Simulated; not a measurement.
# CuO (Tenorite) (C2/c): further runs

Aim: see how the results for CuO (Tenorite) move with the level of theory and the settings. Levels: revPBE+D3(BJ), PBE. Tasks: relaxation of cell and atoms, single point.

Everything below comes from runs of the program. Logs are shortened: lines on timing, memory, paths and dates and some standing lists are left out, and cuts for length are marked.

### 1 The structure

Symmetry: C2/c, No. 15, monoclinic system. The conventional cell has a = 4.684 Å, b = 3.423 Å, c = 5.129 Å, α = 90.00°, β = 99.54°, γ = 90.00°. Cu (site symmetry -1) has 4 O at 1.95 to 1.96 Å as nearest neighbours. Around O (site symmetry 2) lie 4 Cu at 1.95 to 1.96 Å.

### 2 Relaxation of cell and atoms, revPBE+D3(BJ)

input.yaml reads:

```yaml
crystal:
  lattice:
    - [2.34185, -1.7113, 0.0]
    - [2.34185, 1.7113, 0.0]
    - [-0.8500274268, 0.0, 5.0578693947]
  atoms:
    - { symbol: Cu, position: [0.5, 0.0, 0.5] }
    - { symbol: Cu, position: [0.0, 0.5, 0.0] }
    - { symbol: O, position: [0.4184, 0.5816, 0.75] }
    - { symbol: O, position: [0.5816, 0.4184, 0.25] }
hamiltonian:
  xc: revpbe
  pseudopotentials: { kind: paw }
  dispersion: d3bj
kpoints:
  mp_grid: { grid: [10, 10, 5] }
scf:
  occupations: { method: fermi_dirac, width: 0.05 }
output:
  forces: true
  stress: true
  write_density: true
  write_potential: true
  elf: true
  volumetric_format: npy
relax:
  f_tol: 0.01
  max_steps: 40
  cell: { stress_tol: 0.05 }
```

Potentials or basis: built-in PAW.

Run with:

```bash
$ dft run input.yaml --threads 2 --pin off --max-ram 5120MiB --backend cpu --events-out ev --progress --plain --runs-dir out
```

The log of the run:

```text
Warning: RAYON_NUM_THREADS=2 ignored (pool sized by the plan → 2); use --threads N
Engine: dft, x86_64-unknown-linux-gnu
Pseudopotentials: kind: paw
Pseudopotential: Cu, paw, valence charge 19, recommended cutoff 420 eV (normal), Cu.paw
Pseudopotential: O, paw, valence charge 6, recommended cutoff 420 eV (normal), O.paw
Functional definition: revPBE
  parameter kappa = 1.245
  parameter beta = 0.06672455060314922
  exchange = pbe_x(kappa = kappa, mu = beta*pi^2/3)
  correlation = pbe_c(beta = beta)
Crystal: 4 atoms, lattice volume = 40.540 Å³
Basis set: ecut = 420 eV, 787 PW (Γ), exchange–correlation on 40×40×72 points (8 copies of the dense FFT grid, shifted against one another)
Bands: 30, of which v1, the nominal top of the filled ones, is band 25 counted from 1 (24 counted from 0)
Symmetry: 4 space group operations
Space group: C2/c (ITA 15), of the structure as read, at distance tolerance 3.4e-5 Å
k-points: 141 of 500
Non-local potential: Cu, projectors of the file, l = 0: 3, l = 1: 2, l = 2: 3, l = 3: 1
Non-local potential: O, projectors of the file, l = 0: 2, l = 1: 2, l = 2: 1
PAW form: soft (Blöchl's): semilocal exchange-correlation on the pseudo side does not see the compensation charge
PAW frozen core: Cu, regenerated for the run's functional, and the local potential with it (the file was generated under x = pbe(κ = 0.804, μ = 0.2195149727645171), c = pbe(β = 0.06672455060314922))
PAW frozen core: O, regenerated for the run's functional, and the local potential with it (the file was generated under x = pbe(κ = 0.804, μ = 0.2195149727645171), c = pbe(β = 0.06672455060314922))
PAW one-centre angular grid: Cu, 590 points (default); XC on 64 Gauss nodes
PAW one-centre angular grid: O, 110 points (default); XC on 64 Gauss nodes
Initial density: superposition of atomic densities (neutral atoms: chi_scale 0, normalization atom), corrected by the library's trained network
Initial wavefunctions: pseudopotential atomic-orbital guess
Functional: x = revpbe(κ = 1.245, μ = 0.2195149727645171), c = pbe(β = 0.06672455060314922)
SCF iter   1: F=—  HF=-14394.442279 eV  |F-HF|=—  |Δ(HF+E_count)|=         —  Δρ=7.43e-3  dr2=9.37e-3  ethr=1.77e-3  ⟨swp⟩=5.8  Hψ=14770  notcnv=0
preconditioner: auto → Kerker (q_TF=auto, 2.825 Å⁻¹)  [metal: Δε(μ)=0.009 eV  Ē_g=11.333 eV  σ=0.050 eV  W_gap=0.05  n_scr=20 (ndim 8)  ℏωp=34.0 eV  f_vac=0.000  D(μ)=2.37/eV (n_scr^D=26)]
SCF iter   2: F=—  HF=-14394.440363 eV  |F-HF|=—  |Δ(HF+E_count)|=   1.92e-3  Δρ=2.66e-3  dr2=1.37e-3  ethr=1.87e-5  ⟨swp⟩=2.0  Hψ=8043  notcnv=0
SCF iter   3: F=—  HF=-14394.440168 eV  |F-HF|=—  |Δ(HF+E_count)|=   1.95e-4  Δρ=1.33e-3  dr2=5.18e-4  ethr=2.73e-6  ⟨swp⟩=2.0  Hψ=6422  notcnv=0
SCF iter   4: F=—  HF=-14394.440083 eV  |F-HF|=—  |Δ(HF+E_count)|=   8.46e-5  Δρ=3.58e-4  dr2=6.05e-5  ethr=1.04e-6  ⟨swp⟩=2.4  Hψ=6669  notcnv=0
SCF iter   5: F=—  HF=-14394.440106 eV  |F-HF|=—  |Δ(HF+E_count)|=   2.29e-5  Δρ=1.28e-4  dr2=5.40e-6  ethr=1.21e-7  ⟨swp⟩=2.5  Hψ=6778  notcnv=0
SCF iter   6: F=—  HF=-14394.440109 eV  |F-HF|=—  |Δ(HF+E_count)|=   2.38e-6  Δρ=2.51e-5  dr2=2.10e-7  ethr=1.08e-8  ⟨swp⟩=2.0  Hψ=6337  notcnv=0
SCF iter   7: F=-14394.440109 eV  HF=-14394.440109 eV  |F-HF|=2.12e-8  |Δ(HF+E_count)|=   2.79e-7  Δρ=1.36e-5  dr2=6.80e-8  ethr=2.00e-10  ⟨swp⟩=7.2  Hψ=25332  notcnv=0
SCF 1 converged in 7 iterations: F = -14394.440109 eV  dr2 = 6.80e-8
relax step   1: F+E_penalty+E_count = -14394.44010883 eV  Δ(F+E_penalty+E_count) = +0.000e0 eV  max|allowed force component| = 2.142e-1 eV/Å  Δτ_max = 0.0000 Å  P = +0.895 GPa  Ω = 40.540 Å³  (7 SCF iters, dr2 threshold 1.00e-7 eV, accepted)
Crystal: 4 atoms, lattice volume = 40.920 Å³
Basis set: ecut = 420 eV, 799 PW (Γ), exchange–correlation on 40×40×72 points (8 copies of the dense FFT grid, shifted against one another)
Initial density: handed on by an earlier stage of this run
Initial wavefunctions: those handed on with the density
iter 1 solved again at ethr=9.23e-7 eV; its pass at ethr=3.10e-3 eV (dr2=4.61e-4 eV) is discarded
SCF iter   1: F=—  HF=-14394.448401 eV  |F-HF|=—  |Δ(HF+E_count)|=         —  Δρ=2.04e-3  dr2=4.84e-4  ethr=9.23e-7  ⟨swp⟩=2.3  Hψ=22452  notcnv=0
preconditioner: auto → Kerker (q_TF=auto, 2.821 Å⁻¹)  [metal: Δε(μ)=0.006 eV  Ē_g=11.264 eV  σ=0.050 eV  W_gap=0.03  n_scr=20 (ndim 8)  ℏωp=33.8 eV  f_vac=0.001  D(μ)=2.40/eV (n_scr^D=26)]
SCF iter   2: F=—  HF=-14394.448384 eV  |F-HF|=—  |Δ(HF+E_count)|=   1.75e-5  Δρ=1.05e-3  dr2=1.36e-4  ethr=9.23e-7  ⟨swp⟩=1.0  Hψ=4230  notcnv=0
SCF iter   3: F=—  HF=-14394.448454 eV  |F-HF|=—  |Δ(HF+E_count)|=   7.04e-5  Δρ=1.79e-4  dr2=1.04e-5  ethr=2.72e-7  ⟨swp⟩=2.5  Hψ=6654  notcnv=0
SCF iter   4: F=—  HF=-14394.448456 eV  |F-HF|=—  |Δ(HF+E_count)|=   1.64e-6  Δρ=1.25e-4  dr2=3.85e-6  ethr=2.09e-8  ⟨swp⟩=2.3  Hψ=6837  notcnv=0
iter 5 did not close the SCF: its close was put off for the readings that it lacked (scf_convergence_deferred on its scf_iter line)
SCF iter   5: F=-14394.448456 eV  HF=-14394.448456 eV  |F-HF|=1.18e-8  |Δ(HF+E_count)|=   1.11e-7  Δρ=3.23e-5  dr2=3.57e-7  ethr=7.71e-9  ⟨swp⟩=2.5  Hψ=6899  notcnv=0
[... 222 lines left out ...]
SCF iter   8: F=-14394.513144 eV  HF=-14394.513144 eV  |F-HF|=3.64e-12  |Δ(HF+E_count)|=  1.09e-11  Δρ=4.63e-8  dr2=6.00e-13  ethr=1.00e-12  ⟨swp⟩=5.0  Hψ=18041  notcnv=0
SCF 20 converged in 8 iterations: F = -14394.513144 eV  dr2 = 6.00e-13
relax step  20: F+E_penalty+E_count = -14394.51314443 eV  Δ(F+E_penalty+E_count) = -8.896e-4 eV  max|allowed force component| = 3.381e-3 eV/Å  Δτ_max = 0.0000 Å  P = +0.009 GPa  Ω = 43.457 Å³  stress off target by 1.33e-1 GPa  SCF on the basis re-selected at this cell (its energy is not comparable with the rows above)  (8 SCF iters)
basis re-selected at this cell: Δ(F+E_penalty+E_count) = -8.896e-4 eV, ΔP = +0.018 GPa vs the last step (what re-selecting the basis moved, of the pressure what is left beyond the Pulay correction that the steps carried, after the strain that the cell walked since its last selection, with what the two solves' SCF thresholds leave and, on support functions, any second-order correction that the steps lacked; it is no measure of the basis error at this ecutwfc). This SCF's stress stands 1.33e-1 GPa from its target on what of the cell is left free (relax.cell.stress_tol is 5.00e-2 GPa) and its largest allowed force component is 3.38e-3 eV/Å (relax.f_tol is 1.00e-2 eV/Å): not within both, so this SCF does not close the relaxation
Crystal: 4 atoms, lattice volume = 43.463 Å³
Basis set: ecut = 420 eV, 833 PW (Γ), exchange–correlation on 40×40×72 points (8 copies of the dense FFT grid, shifted against one another)
iter 1 solved again at ethr=1.43e-7 eV; its pass at ethr=3.10e-3 eV (dr2=7.14e-5 eV) is discarded
SCF iter   1: F=—  HF=-14394.513518 eV  |F-HF|=—  |Δ(HF+E_count)|=         —  Δρ=8.26e-4  dr2=7.36e-5  ethr=1.43e-7  ⟨swp⟩=2.0  Hψ=22699  notcnv=0
[... 35 lines left out ...]
SCF iter   2: F=—  HF=-14394.513505 eV  |F-HF|=—  |Δ(HF+E_count)|=   1.75e-4  Δρ=8.20e-5  dr2=1.23e-6  ethr=6.02e-8  ⟨swp⟩=2.0  Hψ=6306  notcnv=0
SCF iter   3: F=—  HF=-14394.513505 eV  |F-HF|=—  |Δ(HF+E_count)|=   2.55e-7  Δρ=3.00e-5  dr2=1.67e-7  ethr=2.47e-9  ⟨swp⟩=2.0  Hψ=6634  notcnv=0
SCF iter   4: F=—  HF=-14394.513505 eV  |F-HF|=—  |Δ(HF+E_count)|=   4.61e-8  Δρ=1.25e-5  dr2=3.35e-8  ethr=3.34e-10  ⟨swp⟩=2.0  Hψ=6506  notcnv=0
SCF iter   5: F=-14394.513505 eV  HF=-14394.513505 eV  |F-HF|=6.18e-11  |Δ(HF+E_count)|=   1.13e-8  Δρ=1.67e-6  dr2=7.58e-10  ethr=1.68e-11  ⟨swp⟩=6.9  Hψ=23566  notcnv=0
SCF 24 converged in 5 iterations: F = -14394.513505 eV  dr2 = 7.58e-10
relax step  24: F+E_penalty+E_count = -14394.51350450 eV  Δ(F+E_penalty+E_count) = -4.708e-5 eV  max|allowed force component| = 3.278e-4 eV/Å  Δτ_max = 0.0031 Å  P = +0.000 GPa  Ω = 43.479 Å³  energy of the carried Pulay correction = -1.358e-5 eV  (5 SCF iters, dr2 threshold 8.42e-9 eV, accepted)
iter 1 solved again at ethr=7.39e-8 eV; its pass at ethr=3.10e-3 eV (dr2=3.70e-5 eV) is discarded
SCF iter   1: F=—  HF=-14394.513500 eV  |F-HF|=—  |Δ(HF+E_count)|=         —  Δρ=2.05e-4  dr2=4.28e-7  ethr=7.39e-8  ⟨swp⟩=3.0  Hψ=26160  notcnv=0
SCF iter   2: F=—  HF=-14394.513560 eV  |F-HF|=—  |Δ(HF+E_count)|=   6.01e-5  Δρ=1.14e-5  dr2=3.21e-8  ethr=8.55e-10  ⟨swp⟩=2.0  Hψ=6826  notcnv=0
SCF iter   3: F=—  HF=-14394.513560 eV  |F-HF|=—  |Δ(HF+E_count)|=   8.55e-9  Δρ=1.42e-5  dr2=4.47e-8  ethr=6.42e-11  ⟨swp⟩=2.0  Hψ=7773  notcnv=0
SCF iter   4: F=—  HF=-14394.513560 eV  |F-HF|=—  |Δ(HF+E_count)|=   1.60e-8  Δρ=1.46e-6  dr2=5.54e-10  ethr=6.42e-11  ⟨swp⟩=2.0  Hψ=7484  notcnv=0
SCF iter   5: F=—  HF=-14394.513560 eV  |F-HF|=—  |Δ(HF+E_count)|=  1.13e-10  Δρ=4.53e-7  dr2=5.47e-11  ethr=1.11e-12  ⟨swp⟩=2.0  Hψ=5410  notcnv=0
SCF iter   6: F=-14394.513560 eV  HF=-14394.513560 eV  |F-HF|=3.64e-12  |Δ(HF+E_count)|=  1.82e-11  Δρ=1.17e-7  dr2=3.95e-12  ethr=1.00e-12  ⟨swp⟩=5.0  Hψ=18095  notcnv=0
SCF 25 converged in 6 iterations: F = -14394.513560 eV  dr2 = 3.95e-12
relax step  25: F+E_penalty+E_count = -14394.51356007 eV  Δ(F+E_penalty+E_count) = -5.557e-5 eV  max|allowed force component| = 2.362e-4 eV/Å  Δτ_max = 0.0000 Å  P = +0.001 GPa  Ω = 43.479 Å³  stress off target by 2.76e-2 GPa  SCF on the basis re-selected at this cell (its energy is not comparable with the rows above)  (6 SCF iters)
basis re-selected at this cell: Δ(F+E_penalty+E_count) = -5.557e-5 eV, ΔP = +0.001 GPa vs the last step (what re-selecting the basis moved, of the pressure what is left beyond the Pulay correction that the steps carried, after the strain that the cell walked since its last selection, with what the two solves' SCF thresholds leave and, on support functions, any second-order correction that the steps lacked; it is no measure of the basis error at this ecutwfc). This SCF's stress stands 2.76e-2 GPa from its target on what of the cell is left free (relax.cell.stress_tol is 5.00e-2 GPa) and its largest allowed force component is 2.36e-4 eV/Å (relax.f_tol is 1.00e-2 eV/Å): within both
SCF converged after 6 iterations
Free energy (F): -14394.513560 eV
Harris-Foulkes:  -14394.513560 eV  (|F-HF|=3.64e-12)
Internal energy: -14394.492419 eV  (E = F + TS)
E sigma→0 (E₀):  -14394.502989 eV
Entropy (-TS):   -0.021141 eV (-5.285 meV/atom)
Fermi energy:    11.331714 eV
--- Per-component energies (eV) ---
  E_band       = -908.024055
  E_kinetic    = 942.972195
  E_local      = -10081.681036  (includes V_loc(G=0)·N_el)
  E_nonlocal   = 874.591932
  E_hartree    = 4368.452377
  E_xc         = -324.524409
  E_vxc        = -415.882384  (∫ρ·V_xc dr)
  E_paw        = -3647.070667  (= ΣΔE_a)
  E_vpaw       = -964.935301  (= ΣTr[D̂ρ^β])
  E_aug_tail   = 0.005578  (compensation charges beyond the density's cutoff)
  E_ewald      = -6525.068857
  E_disp       = -2.078678  (pairwise vdW)
  E_core_change = -0.090853  (= ΣΔE_core)
  E_smearing   = -0.021141  (= −TS)
  E_closure    = 0.000000  (closes the sum)
  Σ components = -14394.513560   (vs F -14394.513560, Δ=0.00e0)
--- Forces (eV/Å), atoms counted from 1 ---
  atom   1  Cu     0.00000000     0.00000000     0.00000000
  atom   2  Cu     0.00000000     0.00000000     0.00000000
  atom   3  O      0.00000000    -0.00023623     0.00000000
  atom   4  O      0.00000000     0.00023623     0.00000000
  max |Σ_I F_I| component: 0.00e0 eV/Å
--- Stress (GPa, compression-positive) ---
       -0.025127       0.000000       0.000117
        0.000000       0.027640       0.000000
        0.000117       0.000000       0.001420
  P = ⅓ Tr σ = 0.0013 GPa (0.013 kbar)
--- Band table (eV; the first three rows and the last of 141) ---
  k-point 0: bands = ["-101.5340", "-101.5337", "-58.9723", "-58.9723", "-58.9373", "-58.9314", "-58.6395", "-58.6394", "-8.7003", "-7.4036", "3.0455", "5.8183", "5.8326", "7.5251", "7.8453", "7.8473", "7.9581", "8.2537", "8.6525", "8.9016", "8.9072", "8.9362", "9.0214", "9.3409", "12.0043", "12.0218", "12.8032", "17.5142", "18.6769", "24.8913"]
  k-point 1: bands = ["-101.5340", "-101.5337", "-58.9723", "-58.9723", "-58.9368", "-58.9320", "-58.6395", "-58.6394", "-8.5959", "-7.5528", "3.4307", "5.8360", "5.8479", "7.2936", "7.6507", "7.6510", "7.7061", "7.9562", "8.8324", "8.9443", "9.0132", "9.2123", "9.2193", "9.2520", "11.8387", "11.8545", "13.3170", "16.5791", "19.9334", "25.0101"]
  k-point 2: bands = ["-101.5339", "-101.5338", "-58.9723", "-58.9723", "-58.9353", "-58.9335", "-58.6395", "-58.6394", "-8.3070", "-7.9121", "4.4708", "5.8689", "5.8737", "5.8953", "7.4271", "7.4273", "7.7990", "7.9183", "8.9276", "8.9656", "8.9918", "9.0659", "9.6851", "9.6899", "11.5116", "11.5195", "14.3439", "15.4391", "21.9066", "23.9803"]
  k-point 140: bands = ["-101.5325", "-101.5325", "-58.9854", "-58.9846", "-58.9320", "-58.9319", "-58.6499", "-58.6494", "-7.3733", "-7.2402", "5.1185", "5.1485", "5.6954", "5.7528", "5.7815", "5.8294", "8.2614", "8.5154", "8.9786", "8.9792", "9.2854", "9.2876", "9.9631", "9.9648", "10.4805", "11.3066", "14.7340", "16.0399", "21.8950", "21.9729"]
--- Relaxed structure (19 steps of the walk, 19 accepted, 6 SCFs on fresh bases) ---
  F+E_penalty+E_count = -14394.51356007 eV   max|allowed force component| = 2.362e-4 eV/Å   (the final SCF, on the basis selected at the relaxed cell)
  cell:  # Å, volume = 43.4785 Å³
    - [2.052207099944779, -2.0436168345511176, 0.1582398579159894]
    - [2.052207099944779, 2.0436168345511176, 0.1582398579159894]
    - [-0.40313247477498176, 2.099673418152252e-17, 5.152430278935903]
  atoms:
    - { symbol: Cu, position: [0.49999999999999994, -4.85722573273506e-17, 0.5] }
    - { symbol: Cu, position: [4.5102810375396984e-17, 0.5, 0.0] }
    - { symbol: O, position: [0.4996618142155502, 0.5003381857844498, 0.7499999999999999] }
    - { symbol: O, position: [0.5003381857844498, 0.4996618142155502, 0.25] }
```

Run time: 2.1 min. Hardware: 2 threads of Intel Xeon Platinum 8259CL at 2.50GHz (Skylake/Cascade Lake), shared host; peak memory 0.52 GiB.

What came out:

- Free energy: -14394.5136 eV
- Relaxed volume: 10.87 Å³/atom
- Relaxed cell: a = 2.901 Å, b = 2.901 Å, c = 5.168 Å, α = 90.05°, β = 90.05°, γ = 89.59°
- Space group after relaxing (to 0.05 Å): P4_2/mmc (No. 131)
- Energy gained by relaxing: 18.4 meV/atom
- Ionic steps: 25
- Pressure after relaxing: 0.0 GPa
- Band gap on the k mesh: none (metal or under the smearing width)

Step by step:
| step | energy change (eV) | largest force (eV/Å) | volume (Å³) |
| --- | --- | --- | --- |
| 1 | 0.0000 | 0.2142 | 40.54 |
| 2 | -0.0083 | 0.1898 | 40.92 |
| 3 | -0.0239 | 0.0894 | 41.61 |
| 4 | -0.0263 | 0.0162 | 42.10 |
| 5 | -0.0297 | 0.0012 | 42.10 |
| 6 | -0.0295 | 0.0005 | 42.20 |
| 7 | -0.0295 | 0.0002 | 42.21 |
| 8 | -0.0476 | 0.0014 | 42.21 |
| 9 | -0.0540 | 0.0035 | 42.72 |
| 10 | -0.0546 | 0.0202 | 43.19 |
| 11 | -0.0556 | 0.0018 | 43.04 |
| 12 | -0.0555 | 0.0002 | 43.07 |
| 13 | -0.0651 | 0.0007 | 43.07 |
| 14 | -0.0679 | 0.0034 | 43.28 |
| 15 | -0.0681 | 0.0010 | 43.36 |
| 16 | -0.0681 | 0.0002 | 43.37 |
| 17 | -0.0713 | 0.0009 | 43.37 |
| 18 | -0.0722 | 0.0044 | 43.45 |
| 19 | -0.0721 | 0.0030 | 43.46 |
| 20 | -0.0730 | 0.0034 | 43.46 |
| 21 | -0.0733 | 0.0018 | 43.46 |
| 22 | -0.0732 | 0.0015 | 43.47 |
| 23 | -0.0733 | 0.0014 | 43.47 |
| 24 | -0.0734 | 0.0003 | 43.48 |
| 25 | -0.0735 | 0.0002 | 43.48 |

Final structure:
```xyz
4
Lattice="2.0522 -2.0436 0.1582 2.0522 2.0436 0.1582 -0.4031 0.0000 5.1524" Properties=species:S:1:pos:R:3 pbc="T T T"
Cu    0.8245   -1.0218    2.6553
Cu    1.0261    1.0218    0.0791
O     1.7499    0.0014    4.0226
O     1.9514   -0.0014    1.4463
```

Caveat: the plane-wave basis is chosen anew once the cell has moved, so the energies of steps on either side of that aren't comparable; the pressure holds a Pulay correction of +0.6 GPa for the finite cutoff; the run has no spin polarisation; semilocal functionals often make such compounds metallic where correlation or magnetic order opens a gap, which also shifts bond lengths; pairwise dispersion overbinds metals, which lowers pressure and volume; the PAW data sets come from PBE, with cores solved anew for the run's functional, which leaves a small shift of forces and pressure.

### 3 Single point, PBE

Changes to input.yaml since step 2:

```diff
@@ -11,7 +11,6 @@
 hamiltonian:
-  xc: revpbe
+  xc: pbe
   pseudopotentials: { kind: paw }
-  dispersion: d3bj
 kpoints:
-  mp_grid: { grid: [10, 10, 5] }
+  mp_grid: { grid: [7, 7, 4] }
 scf:
@@ -21,9 +20,2 @@
   stress: true
-  write_density: true
-  write_potential: true
-  elf: true
-  volumetric_format: npy
-relax:
-  f_tol: 0.01
-  max_steps: 40
-  cell: { stress_tol: 0.05 }
+  eigenvalues: true
```

Potentials or basis: built-in PAW.

Run with:

```bash
$ dft run input.yaml --threads 2 --pin off --max-ram 5120MiB --backend cpu --events-out ev --progress --plain --runs-dir out
```

Wall time 2.1 s (2 threads of Intel Xeon Platinum 8259CL at 2.50GHz (Skylake/Cascade Lake), shared host); peak memory 0.41 GiB.

It converged, with:

```
Free energy            : -14382.3608 eV
Pressure               : 5.8 GPa
Largest force          : 0.283 eV/Å
Band gap on the k mesh : none (metal or under the smearing width)
```

Forces in eV/Å, atoms in the order of the input:
```
Cu   0.000  0.000  0.000
Cu   0.000  0.000  0.000
O    0.000 -0.283  0.000
O    0.000  0.283  0.000
```

Stress tensor (GPa, compression positive):
```
 5.48  0.00 -1.10
 0.00  6.96  0.00
-1.10  0.00  4.81
```

Levels at points of the mesh, in eV from the Fermi level:
```
            k point  band 23  band 24  band 25  band 26  band 27  band 28
 (0.00, 0.00, 0.00)    -2.17    -1.67     0.20     0.93     1.68     5.99
(0.00, 0.00, -0.50)    -1.53    -1.53     0.23     0.23     3.89     3.89
```

Caveat: the pressure holds a Pulay correction of +0.7 GPa for the finite cutoff; the run has no spin polarisation; semilocal functionals often make such compounds metallic where correlation or magnetic order opens a gap, which also shifts bond lengths.
